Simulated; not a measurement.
# NiTe2 (P-3m1): the volume at zero pressure

Where does the pressure of NiTe2 (P-3m1) vanish?

The COD entry's cell or inner coordinates are ideal or old and differ from later refinements, so a difference from it is no clean test against experiment.

Method: DFT PBE, scalar-relativistic, plane waves, PAW.

The runs add the D3(BJ) dispersion term to the functional named.

**The experiment to reproduce.**

“Topological Type-II Dirac Fermions Approaching the Fermi Level in a Transition Metal Dichalcogenide NiTe2”, 2018, arxiv:1808.07610 reports, for a powder of NiTe2 at 300 K: lattice constant a 3.855 ± 0.0009 Å.

The runs below are set against these values where they give the same quantity.

### 1 Starting point

It takes space group P-3m1 (No. 164, trigonal). The conventional cell has a = 3.861 Å, b = 3.861 Å, c = 5.297 Å, α = 90.00°, β = 90.00°, γ = 120.00°. Around Ni (site symmetry -3m) lie 6 Te at 2.59 Å. Te (site symmetry 3m) has 3 Ni at 2.59 Å as nearest neighbours.

As a file:

```
Ni Te
1.0
     3.86100    0.00000    0.00000
    -1.93050    3.34372    0.00000
     0.00000    0.00000    5.29700
Ni Te
1 2
Direct
  0.00000 0.00000 0.00000
  0.33333 0.66667 0.25000
  0.66667 0.33333 0.75000
```

The moments start at Ni 4.00 μB.

### 2 First run, at the start cell

File input.yaml:

```yaml
crystal:
  lattice:
    - [3.861, 0.0, 0.0]
    - [-1.9305, 3.343724084, 0.0]
    - [0.0, 0.0, 5.297]
  atoms:
    - { symbol: Ni, position: [0.0, 0.0, 0.0], spin: 4.0 }
    - { symbol: Te, position: [0.3333333333, 0.6666666667, 0.25] }
    - { symbol: Te, position: [0.6666666667, 0.3333333333, 0.75] }
basis:
  ecutwfc: 420
  ecutrho_ratio: 4
kpoints:
  mp_grid: { grid: [10, 10, 6] }
hamiltonian:
  xc: pbe
  dispersion: d3bj
scf:
  occupations: { method: gaussian, width: 0.05 }
output:
  forces: true
  stress: true
  eigenvalues: true
  populations: true
magnetization:
  spin_polarized: true
relax:
  f_tol: 0.01
  max_steps: 60
  cell: { stress_tol: 0.04 }
```

On the command line:

```bash
dft run input.yaml --threads 4 --pin off --max-ram 10240MiB --backend cpu --events-out ev --progress --plain --runs-dir out
```

Standard output:

```text
Warning: where an SCF of this run starts from atoms to list the orders of its open shells, Ni (site 0, from 0) starts with 2.00 μB on its 3d shell, in the place of the 4.00 μB that the deck gives it: its open shells can hold no more by Hund's first rule. To start from spheres of the given moment, type scf.initial_density.shell_occupations: []
Warning: RAYON_NUM_THREADS=4 ignored (pool sized by the plan → 4); use --threads N
Engine: dft, aarch64-unknown-linux-gnu
Pseudopotentials: kind: paw
Pseudopotential: Ni, paw, valence charge 18, recommended cutoff 420 eV (normal), Ni.paw
Pseudopotential: Te, paw, valence charge 16, recommended cutoff 420 eV (normal), Te.paw
Functional definition: PBE
  parameter kappa = 0.804
  parameter beta = 0.06672455060314922
  exchange = pbe_x(kappa = kappa, mu = beta*pi^2/3)
  correlation = pbe_c(beta = beta)
Crystal: 3 atoms, lattice volume = 68.385 Å³
Basis set: ecut = 420 eV, 1325 PW (Γ), exchange–correlation on 54×54×72 points (8 copies of the dense FFT grid, shifted against one another)
Bands: 33, of which v1, the nominal top of the filled ones, is band 25 counted from 1 (24 counted from 0)
Symmetry: 12 space group operations
Space group: P-3m1 (ITA 164), of the structure as read, at distance tolerance 4.1e-5 Å
Magnetic group: BNS 164.85 (UNI 1315), of the structure as read, at distance tolerance 4.1e-5 Å
k-points: 72 of 600
Non-local potential: Ni, projectors of the file, l = 0: 3, l = 1: 2, l = 2: 3, l = 3: 1
Non-local potential: Te, projectors of the file, l = 0: 2, l = 1: 2, l = 2: 2, l = 3: 2
PAW form: soft (Blöchl's): semilocal exchange-correlation on the pseudo side does not see the compensation charge
PAW one-centre angular grid: Ni, 590 points (default); XC on 64 Gauss nodes
PAW one-centre angular grid: Te, 590 points (default); XC on 64 Gauss nodes
Initial density: superposition of atomic densities (chi_scale 0.1, normalization cell)
Starting moments: Σ|m| = 4 μB on 1 of 3 sites
Initial wavefunctions: pseudopotential atomic-orbital guess
Functional: x = pbe(κ = 0.804, μ = 0.2195149727645171), c = pbe(β = 0.06672455060314922)
iter 1 solved again at ethr=2.05e-3 eV; its pass at ethr=3.10e-3 eV (dr2=1.03e0 eV) is discarded
SCF iter   1: F=—  HF=-19799.088683 eV  |F-HF|=—  |Δ(HF+E_count)|=         —  Δρ=6.11e-2 (↑4.18e-2 ↓6.11e-2)  dr2=1.05e0  dr2_m=1.52e0  M=0.707 μB ∫|m|=1.293 μB  β_m=0.30  ethr=2.05e-3  ⟨swp⟩=1.1  Hψ=27100  notcnv=0
Mixer restart at iter 1: flushing history
preconditioner: auto → Kerker (q_TF=auto, 2.590 Å⁻¹)  [metal: Δε(μ)=0.009 eV  Ē_g=10.081 eV  σ=0.050 eV  W_gap=0.10  n_scr=22 (ndim 8)  ℏωp=21.1 eV  f_vac=0.004  D(μ)=2.50/eV (n_scr^D=22)]
spin=Collinear: Kerker preconditioning applied to the charge; magnetization (m = ρ↑ − ρ↓) channel mixes plain (no charge-response kernel on spin).
SCF iter   2: F=—  HF=-19800.016465 eV  |F-HF|=—  |Δ(HF+E_count)|=   9.28e-1  Δρ=5.68e-2 (↑3.53e-2 ↓5.68e-2)  dr2=1.10e0  dr2_m=1.24e0  M=0.558 μB ∫|m|=1.128 μB  β_m=0.35  ethr=2.05e-3  ⟨swp⟩=2.0  Hψ=5906  notcnv=0
SCF iter   3: F=—  HF=-19801.743860 eV  |F-HF|=—  |Δ(HF+E_count)|=    1.73e0  Δρ=3.10e-2 (↑3.10e-2 ↓1.21e-2)  dr2=2.70e-1  dr2_m=2.46e-1  M=0.378 μB ∫|m|=0.631 μB  β_m=0.54  ethr=2.05e-3  ⟨swp⟩=3.0  Hψ=9576  notcnv=0  defer=226
SCF iter   4: F=—  HF=-19801.614107 eV  |F-HF|=—  |Δ(HF+E_count)|=         —  Δρ=1.59e-2 (↑3.89e-3 ↓1.59e-2)  dr2=1.54e-1  dr2_m=4.50e-2  M=0.024 μB ∫|m|=0.184 μB  β_m=0.54  ethr=5.40e-4  ⟨swp⟩=2.9  Hψ=9515  notcnv=0  defer=361
Mixer restart at iter 4: flushing history
SCF iter   5: F=—  HF=-19801.639310 eV  |F-HF|=—  |Δ(HF+E_count)|=   2.52e-2  Δρ=1.84e-2 (↑1.84e-2 ↓1.13e-2)  dr2=3.21e-1  dr2_m=1.62e-2  M=0.037 μB ∫|m|=0.138 μB  β_m=0.48  ethr=3.07e-4  ⟨swp⟩=2.8  Hψ=9155  notcnv=0  defer=361
SCF iter   6: F=—  HF=-19801.689320 eV  |F-HF|=—  |Δ(HF+E_count)|=   5.00e-2  Δρ=5.48e-3 (↑5.48e-3 ↓5.30e-3)  dr2=7.37e-3  dr2_m=1.55e-2  M=0.024 μB ∫|m|=0.111 μB  β_m=0.25  ethr=3.07e-4  ⟨swp⟩=2.2  Hψ=10188  notcnv=0  defer=353
SCF iter   7: F=—  HF=-19801.718273 eV  |F-HF|=—  |Δ(HF+E_count)|=   2.90e-2  Δρ=5.73e-3 (↑5.73e-3 ↓2.54e-3)  dr2=1.43e-2  dr2_m=7.93e-3  M=0.022 μB ∫|m|=0.082 μB  β_m=0.59  ethr=1.47e-5  ⟨swp⟩=1.5  Hψ=5233  notcnv=0  defer=353
SCF iter   8: F=—  HF=-19801.742642 eV  |F-HF|=—  |Δ(HF+E_count)|=   2.44e-2  Δρ=2.18e-3 (↑5.45e-4 ↓2.18e-3)  dr2=2.46e-3  dr2_m=4.92e-4  M=0.008 μB ∫|m|=0.020 μB  β_m=0.82  ethr=1.47e-5  ⟨swp⟩=2.0  Hψ=9085  notcnv=0  defer=353
SCF iter   9: F=—  HF=-19801.742757 eV  |F-HF|=—  |Δ(HF+E_count)|=   1.16e-4  Δρ=1.44e-3 (↑7.58e-4 ↓1.44e-3)  dr2=2.34e-3  dr2_m=7.64e-5  M=0.003 μB ∫|m|=0.006 μB  β_m=0.91  ethr=4.92e-6  ⟨swp⟩=1.4  Hψ=5916  notcnv=0  defer=351
SCF iter  10: F=—  HF=-19801.742708 eV  |F-HF|=—  |Δ(HF+E_count)|=   4.97e-5  Δρ=2.91e-4 (↑2.42e-4 ↓2.91e-4)  dr2=1.76e-4  dr2_m=6.37e-7  M=0.000 μB ∫|m|=0.000 μB  β_m=0.90  ethr=4.68e-6  ⟨swp⟩=2.0  Hψ=5357  notcnv=0  defer=351
SCF iter  11: F=—  HF=-19801.742693 eV  |F-HF|=—  |Δ(HF+E_count)|=   1.48e-5  Δρ=4.74e-5 (↑3.07e-5 ↓4.74e-5)  dr2=5.74e-6  dr2_m=7.13e-8  M=0.000 μB ∫|m|=0.000 μB  β_m=0.95  ethr=3.52e-7  ⟨swp⟩=2.0  Hψ=5384  notcnv=0  defer=351
SCF iter  12: F=—  HF=-19801.742693 eV  |F-HF|=—  |Δ(HF+E_count)|=   3.31e-7  Δρ=1.32e-5 (↑7.47e-6 ↓1.32e-5)  dr2=3.82e-7  dr2_m=1.19e-8  M=-0.000 μB ∫|m|=0.000 μB  β_m=0.94  ethr=1.15e-8  ⟨swp⟩=2.0  Hψ=5973  notcnv=0  defer=351
SCF iter  13: F=—  HF=-19801.742693 eV  |F-HF|=—  |Δ(HF+E_count)|=   5.22e-8  Δρ=1.44e-5 (↑3.62e-6 ↓1.44e-5)  dr2=2.03e-7  dr2_m=2.37e-8  M=-0.000 μB ∫|m|=0.000 μB  β_m=0.97  ethr=7.64e-10  ⟨swp⟩=3.0  Hψ=8045  notcnv=0  defer=351
SCF iter  14: F=—  HF=-19801.742693 eV  |F-HF|=—  |Δ(HF+E_count)|=   1.84e-8  Δρ=6.42e-6 (↑4.45e-6 ↓6.42e-6)  dr2=6.69e-8  dr2_m=8.23e-10  M=-0.000 μB ∫|m|=0.000 μB  β_m=0.97  ethr=4.05e-10  ⟨swp⟩=1.1  Hψ=4772  notcnv=0  defer=351
SCF iter  15: F=—  HF=-19801.742693 eV  |F-HF|=—  |Δ(HF+E_count)|=   6.74e-9  Δρ=1.55e-6 (↑1.55e-6 ↓1.39e-6)  dr2=5.11e-9  dr2_m=6.03e-12  M=-0.000 μB ∫|m|=0.000 μB  β_m=0.99  ethr=1.34e-10  ⟨swp⟩=2.0  Hψ=5672  notcnv=0  defer=351
SCF iter  16: F=-19801.742693 eV  HF=-19801.742693 eV  |F-HF|=3.79e-9  |Δ(HF+E_count)|=   1.08e-9  Δρ=1.38e-6 (↑1.29e-6 ↓1.38e-6)  dr2=4.19e-9  dr2_m=1.38e-12  M=0.000 μB ∫|m|=0.000 μB  ethr=1.02e-11  ⟨swp⟩=8.4  Hψ=17557  notcnv=0
WARN: the starting moments were not kept: the SCF closed with an absolute magnetisation of 1.2e-6 μB, where they sum to 4 μB in size (1 site). That is at most 0.1 of that sum. Measured as dr2_m measures the in/out step, that magnetisation stands 1.2e-12 eV from none, at or under the dr2_threshold of 1.0e-7 eV: it is no larger than a step whose dr2_m would equal this threshold. The system may hold no moment; this SCF shows only that its start led to no more than that. To try another start: raise the starting moments (crystal.atoms[].spin, magnetization.per_species, magnetization.initial_magnetization, or on a non-collinear deck that types none of these the spinor_matrix: blocks that start its atoms; where the total moment is fixed, keep their sum and leave initial_magnetization as it is; typed ones take the place of any that the run laid by itself, positive ones on a crystal's lanthanoids without a Hubbard term where scf.initial_density.shell_occupations: [] is typed) or, if the notice of its spin-set hold's release reads "site moments contracting" or "site moments show no strong build", lengthen the hold (scf.mixing.spin_hold: { on: { confirm: 4 } }). Each may lead to a state that holds a moment. A second SCF, from the converged charge density, with the starting moments and any scf.initial_density.shell_occupations laid on it anew, would have followed, and was not run: the deck does not ask for one (magnetization.retry_lost_moments is false, the default). To let it run, set magnetization.retry_lost_moments: true and run the deck again, where that key's refused combinations let it; where memory then withholds it, that run's warning says so.
SCF 1 converged in 16 iterations: F = -19801.742693 eV  dr2 = 4.19e-9
relax step   1: F+E_penalty+E_count = -19801.74269319 eV  Δ(F+E_penalty+E_count) = +0.000e0 eV  max|allowed force component| = 3.175e-2 eV/Å  Δτ_max = 0.0000 Å  P = -2.467 GPa  Ω = 68.385 Å³  (16 SCF iters, dr2 threshold 1.00e-7 eV, accepted)
[... 20 lines left out ...]
relax step   2: F+E_penalty+E_count = -19801.71544517 eV  Δ(F+E_penalty+E_count) = +2.725e-2 eV  max|allowed force component| = 4.549e-1 eV/Å  Δτ_max = 0.1019 Å  P = +2.797 GPa  Ω = 62.356 Å³  energy of the carried Pulay correction = +1.401e-3 eV  (10 SCF iters, dr2 threshold 3.00e-7 eV, rejected (line search))
[... 22 lines left out ...]
relax step   3: F+E_penalty+E_count = -19801.76490726 eV  Δ(F+E_penalty+E_count) = -2.221e-2 eV  max|allowed force component| = 8.619e-2 eV/Å  Δτ_max = 0.0290 Å  P = -0.828 GPa  Ω = 66.192 Å³  energy of the carried Pulay correction = +4.950e-4 eV  (15 SCF iters, accepted)
[... 13 lines left out ...]
relax step   4: F+E_penalty+E_count = -19801.76705107 eV  Δ(F+E_penalty+E_count) = -2.144e-3 eV  max|allowed force component| = 3.150e-2 eV/Å  Δτ_max = 0.0029 Å  P = -0.517 GPa  Ω = 65.985 Å³  energy of the carried Pulay correction = +5.426e-4 eV  (8 SCF iters, dr2 threshold 3.00e-7 eV, accepted)
[... 15 lines left out ...]
relax step   5: F+E_penalty+E_count = -19801.76840540 eV  Δ(F+E_penalty+E_count) = -1.354e-3 eV  max|allowed force component| = 4.699e-3 eV/Å  Δτ_max = 0.0028 Å  P = -0.008 GPa  Ω = 65.490 Å³  energy of the carried Pulay correction = +6.571e-4 eV  (9 SCF iters, dr2 threshold 3.00e-7 eV, accepted)
[... 15 lines left out ...]
relax step   6: F+E_penalty+E_count = -19801.76769487 eV  Δ(F+E_penalty+E_count) = +7.105e-4 eV  max|allowed force component| = 4.743e-3 eV/Å  Δτ_max = 0.0000 Å  P = -0.003 GPa  Ω = 65.490 Å³  stress off target by 8.50e-3 GPa  SCF on the basis re-selected at this cell (its energy is not comparable with the rows above)  (10 SCF iters)
basis re-selected at this cell: Δ(F+E_penalty+E_count) = +7.105e-4 eV, ΔP = +0.005 GPa vs the last step (what re-selecting the basis moved, of the pressure what is left beyond the Pulay correction that the steps carried, after the strain that the cell walked since its last selection, with what the two solves' SCF thresholds leave and, on support functions, any second-order correction that the steps lacked; it is no measure of the basis error at this ecutwfc). This SCF's stress stands 8.50e-3 GPa from its target on what of the cell is left free (relax.cell.stress_tol is 4.00e-2 GPa) and its largest allowed force component is 4.74e-3 eV/Å (relax.f_tol is 1.00e-2 eV/Å): within both
SCF converged after 10 iterations
Magnetization: 0.0000 μB (25.0000 up, 25.0000 down)
Absolute magnetization: 0.0000 μB (∫|ρ↑−ρ↓|, with the PAW one-centre terms)
Spin contamination: 0.0000 ħ² per cell (⟨S²⟩ above its minimum at these occupations)
Per-site moments (μB) at R_I (Å): [(1.644738370631376e-8, 1.0620773774699452), (-8.476584557052047e-10, 1.0620773774699455), (-8.476585365481669e-10, 1.0620773774699452)]
Free energy (F): -19801.767695 eV
Harris-Foulkes:  -19801.767695 eV  (|F-HF|=3.64e-12)
Internal energy: -19801.765433 eV  (E = F + TS)
E sigma→0 (E₀):  -19801.766564 eV
Entropy (-TS):   -0.002262 eV (-0.754 meV/atom)
Fermi energy:    13.068553 eV
--- Per-component energies (eV) ---
  E_band       = -782.436678
  E_kinetic    = 647.401738
  E_local      = -6797.417983  (includes V_loc(G=0)·N_el)
  E_nonlocal   = 17.649419
  E_hartree    = 3480.053655
  E_xc         = -334.653757
  E_vxc        = -319.450546  (∫ρ·V_xc dr)
  E_paw        = -10957.511169  (= ΣΔE_a)
  E_vpaw       = -1290.726922  (= ΣTr[D̂ρ^β])
  E_aug_tail   = 0.000081  (compensation charges beyond the density's cutoff)
  E_ewald      = -5855.763759
  E_disp       = -1.523658  (pairwise vdW)
  E_smearing   = -0.002262  (= −TS)
  E_closure    = -0.000000  (closes the sum)
  Σ components = -19801.767695   (vs F -19801.767695, Δ=0.00e0)
--- Forces (eV/Å), atoms counted from 1 ---
  atom   1  Ni     0.00000000     0.00000000     0.00000000
  atom   2  Te     0.00000000     0.00000000    -0.00474270
  atom   3  Te    -0.00000000     0.00000000     0.00474270
  max |Σ_I F_I| component: 8.67e-19 eV/Å
--- Stress (GPa, compression-positive) ---
       -0.000370       0.000000       0.000000
        0.000000      -0.000370       0.000000
        0.000000       0.000000      -0.008505
  P = ⅓ Tr σ = -0.0031 GPa (-0.031 kbar)
--- Band table (eV; the first three rows and the last of 144) ---
  k-point 0 ↑: bands = ["-90.4380", "-50.8610", "-50.8610", "-50.8197", "-24.2686", "-24.2686", "-24.2649", "-24.2597", "-24.2388", "-24.2388", "-24.2266", "-24.2266", "-24.2265", "-24.2265", "-0.9825", "2.7052", "6.7519", "9.3725", "9.3725", "10.8802", "10.8802", "11.3539", "13.3530", "13.3530", "13.9001", "13.9001", "15.6399", "16.4888", "18.6356", "19.5769", "19.5769", "22.7448", "22.7448"]
[... 3 lines left out ...]
--- Relaxed structure (5 steps of the walk, 4 accepted, 1 SCFs on fresh bases) ---
  F+E_penalty+E_count = -19801.76769487 eV   max|allowed force component| = 4.743e-3 eV/Å   (the final SCF, on the basis selected at the relaxed cell)
  cell:  # Å, volume = 65.4896 Å³
    - [3.837249323419377, 1.5153244775119368e-35, -1.8115337798086914e-17]
    - [-1.9186246617096885, 3.32315539473583, 9.057668899043457e-18]
    - [-2.4852873430881768e-17, -6.2367317462275e-35, 5.135720203165966]
  atoms:
    - { symbol: Ni, position: [6.698729452909915e-35, -3.1999084055203886e-36, 0.0] }
    - { symbol: Te, position: [0.33333333333333337, 0.6666666666666667, 0.2554467385270872] }
    - { symbol: Te, position: [0.6666666666666665, 0.33333333333333337, 0.7445532614729128] }
--- Löwdin populations: 3 sites ---
  site symbol       q [e]    m [muB]
     0     Ni     17.5957     0.0000
     1     Te     16.0399    -0.0000
     2     Te     16.0399    -0.0000
  spilling = 0.006491 (of n_electrons = 50.000000)
```

Wall time 40 s (4 threads of Arm Neoverse V1, shared host); peak memory 0.58 GiB.

Step by step:

| step | energy from step 1 (meV/atom) | largest force component (eV/Å) | pressure (GPa) | volume (Å³/atom) |
| --- | --- | --- | --- | --- |
| 1 | 0.0 | 0.032 | -2.47 | 22.795 |
| 2 | 9.1 | 0.455 | 2.80 | 20.785 |
| 3 | -7.4 | 0.086 | -0.83 | 22.064 |
| 4 | -8.1 | 0.032 | -0.52 | 21.995 |
| 5 | -8.6 | 0.005 | -0.01 | 21.830 |
| 6 | -8.3 | 0.005 | 0.00 | 21.830 |

Step 1 is the start. Step 2 was tried and not accepted. Step 6 repeats the geometry before it on a plane-wave basis chosen anew for the final cell, which shifts the energy by +0.2 meV/atom.

Read off: volume 21.830 Å³/atom, pressure 0.00 GPa, metallic, no moment left.

### 3 What came out

```
         quantity                                                                       value
           volume                                                              21.830 Å³/atom
         pressure                                                                    0.00 GPa
conventional cell  a = 3.837 Å, b = 3.837 Å, c = 5.136 Å, α = 90.00°, β = 90.00°, γ = 120.00°
  gap on the mesh                                                                none (metal)
```

**Reading.** The volume went from 22.79 to 21.83 Å³/atom (-4.2 %), where 0.00 GPa is left. Against the measured lattice constant a of NiTe2, 3.855 Å (300 K; powder; “Topological Type-II Dirac Fermions Approaching the Fermi Level in a Transition Metal Dichalcogenide NiTe2”, 2018, arxiv:1808.07610), the calculated 3.837 Å is off by -0.5 %. The calculation has no thermal expansion or zero-point motion. A run loses the moments it was seeded with; other starts can end magnetic. Spin–orbit coupling is left out, though the cell holds Te; it can open a gap where p bands cross.
